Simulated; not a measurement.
Exact exchange in SiS₂: computed gaps and pressures at one geometry

```xyz
6
Lattice="-2.7102 2.7102 4.3582 2.7102 -2.7102 4.3582 2.7102 2.7102 -4.3582" Properties=species:S:1:pos:R:3 pbc="T T T"
Si    0.0000    0.0000    0.0000
Si    0.0000    2.7102    2.1791
S     1.2504    1.3551    1.0896
S    -1.3551    1.4598    3.2687
S     1.4598    1.3551    5.4478
S     4.0654    1.2504   -1.0896
```

All runs: unnamed code, plane waves and PAW, scalar-relativistic (no spin–orbit coupling), 4×4×4 k-mesh, Gaussian smearing of 0.05 eV, no spin polarisation. Semilocal reference PBE: gap 3.02 eV, pressure 2.4 GPa. The hybrids carry no U.

**Question.** How do gap and pressure depend on the exact exchange?

**Answer.** 
| functional | gap | pressure (GPa) | cutoff (eV) | core-seconds |
| --- | --- | --- | --- | --- |
| HSE06-type hybrid with an exact-exchange fraction of 0.15 and a screening parameter of 0.5 Å⁻¹ | 3.29 eV | 1.4 | 420 | 65 |
| PBE0-type hybrid with an exact-exchange fraction of 0.1 | 3.68 eV | 1.4 | 420 | 63 |
| HSE06-type hybrid with a screening parameter of 0.3 Å⁻¹ | 3.78 eV | 0.4 | 420 | 66 |
| PBE0-type hybrid with an exact-exchange fraction taken as 1/ε∞ | 4.24 eV | 0.7 | 420 | 130 |
| PBE0-type hybrid with an exact-exchange fraction of 0.3 | 5.05 eV | -0.4 | 420 | 67 |

In the PBE0 form the gap grows almost linearly with the exact-exchange fraction, by 0.68 eV for each tenth. The dielectric-dependent PBE0 form takes the fraction 0.183 = 1/ε∞, that is ε∞ = 5.5. On shared hosts the hybrid runs at the reference's cutoff took roughly 17 to 35 times the core time of the semilocal one on the same mesh, with some more bands.

Caveats: core times come from shared hosts and scatter; gaps are read on a coarse mesh; stress loosely converged.

Hardware for the timed runs behind this: 4 threads of Arm Neoverse V2. The machines were shared, and the program was a development build.
